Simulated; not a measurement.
All numbers below come from DFT PBE, scalar-relativistic, plane waves, PAW. Settings: cutoff 420 eV, Γ-centred meshes spaced at most about 0.3 Å⁻¹, and about 0.25 Å⁻¹ or finer for metals (2π included), Gaussian smearing. No spin polarisation.

Temperature and zero-point effects are left out.

Question: Which of these relaxed structures of ZrRe2 is the lowest in energy?
A.

```
Zr Re
1.0
     5.29711    0.00000    0.00000
    -2.64855    4.58743    0.00000
     0.00000    0.00000    8.67045
Zr Re
4 8
Cartesian
  0.0000 3.0583 0.5322
  2.6486 1.5291 4.8675
  0.0000 3.0583 3.8030
  2.6486 1.5291 8.1382
  2.6486 3.0150 2.1676
  -1.2867 3.8012 6.5028
  1.3618 0.7862 2.1676
  0.0000 1.5725 6.5028
  3.9353 0.7862 2.1676
  1.2867 3.8012 6.5028
  0.0000 0.0000 0.0000
  0.0000 0.0000 4.3352
```

B.

```
Zr Re
1.0
     4.51585    0.00000    0.00000
    -2.25793    3.91084    0.00000
     0.00000    0.00000    2.97955
Zr Re
1 2
Direct
  0.00000 0.00000 0.00000
  0.33333 0.66667 0.50000
  0.66667 0.33333 0.50000
```

C.

```
Zr Re
1.0
     4.19986    0.00000    0.00000
     0.00000    4.19986    0.00000
     0.00000    0.00000    6.56796
Zr Re
2 4
Direct
  0.00000 0.50000 0.64835
  0.50000 0.00000 0.35165
  0.00000 0.00000 0.00000
  0.50000 0.50000 0.00000
  0.00000 0.50000 0.21493
  0.50000 0.00000 0.78507
```

D.

```
Zr Re
1.0
     2.84353    0.00000    0.00000
    -1.42176    2.46257    0.00000
     0.00000    0.00000   14.51615
Zr Re
2 4
Direct
  0.00000 0.00000 0.25000
  0.00000 0.00000 0.75000
  0.33333 0.66667 0.07215
  0.66667 0.33333 0.57215
  0.66667 0.33333 0.92785
  0.33333 0.66667 0.42785
```

Answer: A. The next of these, C, lies 0.49 eV/atom higher. Forms: A hexagonal Laves (C14) type, P6_3/mmc; C Cu2Sb type, P4/nmm; D P6_3/mmc; B P6/mmm. Counting all near atoms (those within 1.25 times the shortest distance at each site; a plus sign parts nearer from farther groups; a slash parts the counts of unlike sites): A has Zr 16, Re 6+6; C has Zr 9+4, Re 4+5/4+8; D has Zr 12, Re 12; B has Zr 14, Re 3+8. Origin: A, reached from a cell as deposited in COD, among other starts; B, C and D, invented.

These runs have no spin–orbit coupling, which can matter for Re. Cells relaxed within their symmetry can be saddle points. Some candidate types were left out of the draw beforehand, so a known form may be missing.
